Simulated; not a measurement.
This input for BaPtSi3 was spoiled on purpose:

```yaml
crystal:
  lattice:
    - [-2.2183694864, 2.2183694864, 5.0369120354]
    - [2.2183694864, -2.2183694864, 5.0369120354]
    - [2.2183694864, 2.2183694864, -5.0369120354]
  atoms:
    - { symbol: Ba, position: [0.6008946566, 0.6008946566, 0.0] }
    - { symbol: Pt, position: [0.2492080317, 0.2492080317, 0.0] }
    - { symbol: Si, position: [0.9945414664, 0.9945414664, 0.0] }
    - { symbol: Si, position: [0.3570774277, 0.8570774277, 0.5] }
    - { symbol: Si, position: [0.8570774277, 0.3570774277, 0.5] }
basis:
  ecutwfc: "40 Ry/bohr"
  ecutrho_ratio: 4
kpoints:
  mp_grid: { grid: [10, 10, 10] }
hamiltonian:
  xc: pbe
scf:
  occupations: { method: gaussian, width: 0.05 }
  max_iter: 80
output:
  forces: true
  stress: true
magnetization:
  noncollinear: true
  spin_orbit: true
```

Launched as:
```sh
dft run input.yaml --threads 4 --pin off --max-ram 7168MiB --backend cpu --events-out ev --progress --plain --runs-dir out
```

Problem. What is wrong with it?

Solution. A cutoff in the wrong unit. Against the sound input: basis.ecutwfc: 420 → "40 Ry/bohr" (the cap on iterations is only a precaution).

What the program printed:

```
Error: YAML parse error: error: line 13 column 12: unknown unit factor `Ry/bohr`
  --> <input>:13:12
   |
```

The input was refused before any iteration. It ran for 0.02 s on 4 threads of Arm Neoverse V2 (shared host), peak memory 0.021 GiB. The run before the change (PBE with spin–orbit coupling, 420 eV, 10×10×10 mesh) gave:

| run | P (GPa) | gap on the mesh (eV) | cell moment (μB) | largest force component (eV/Å) |
| --- | --- | --- | --- | --- |
| sound | 0.0 | metal | 0.00 (no moment typed) | 0.006 |

The chain of runs began from a structure of the Materials Project database, expanded in volume; all values here are this work's own. Such entries can be computed or ordered models and not known phases.
